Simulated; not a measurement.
# SbAs: the effect of target pressure

Crystal: SbAs.

```
CELL_PARAMETERS angstrom
2.01275 1.16206 3.61233
-2.01275 1.16206 3.61233
0.00000 -2.32412 3.61233
ATOMIC_POSITIONS crystal
Sb 0.50000 0.50000 0.50000
As 0.00000 0.00000 0.00000
```

Measurements of this composition are mostly on another form, of space group No. 160.

Alike in all runs:

| Quantity | Value |
| --- | --- |
| Program | unnamed code |
| Task | relaxation of cell and atoms |
| Functional | r2SCAN |
| Potentials or basis | built-in PAW |
| Cutoff | 500 eV (not typed: the program's choice for these potentials) |
| k mesh | 8 × 8 × 8 |
| Occupations | fermi-dirac, width 0.05 eV |
| Spin | no spin polarisation |

Each run relaxes the cell or the atoms first.

Q: One run gave: relaxed volume 19.15 Å³/atom. Which target pressure did it use?
A. 2 GPa
B. 0 GPa
C. 10 GPa
D. 5 GPa
E. 30 GPa

A: E.

| target pressure | relaxed volume (Å³/atom) |
| --- | --- |
| 0 GPa | 24.46 |
| 2 GPa | 23.86 |
| 5 GPa | 23.08 |
| 10 GPa | 22.00 |
| 20 GPa | 20.33 |
| 30 GPa | 19.15 |

Caveats: the plane-wave basis is chosen anew once the cell has moved, so the energies of steps on either side of that aren't comparable; the PAW data sets come from PBE, with cores solved anew for the run's functional, which leaves a small shift of forces and pressure; the volume moved by over 15 % (some runs).

Time and hardware: 6 timed runs behind this (r2SCAN cell relaxation; inputs of 2 atoms) took 25 to 30 s of wall time each (median 27 s), on 2 threads of Arm Neoverse V2. Launch command: `dft run input.yaml --threads 2 --pin off --max-ram 5632MiB --backend cpu --events-out ev --progress --plain --runs-dir out`. The hosts were shared, and the program was a development build.
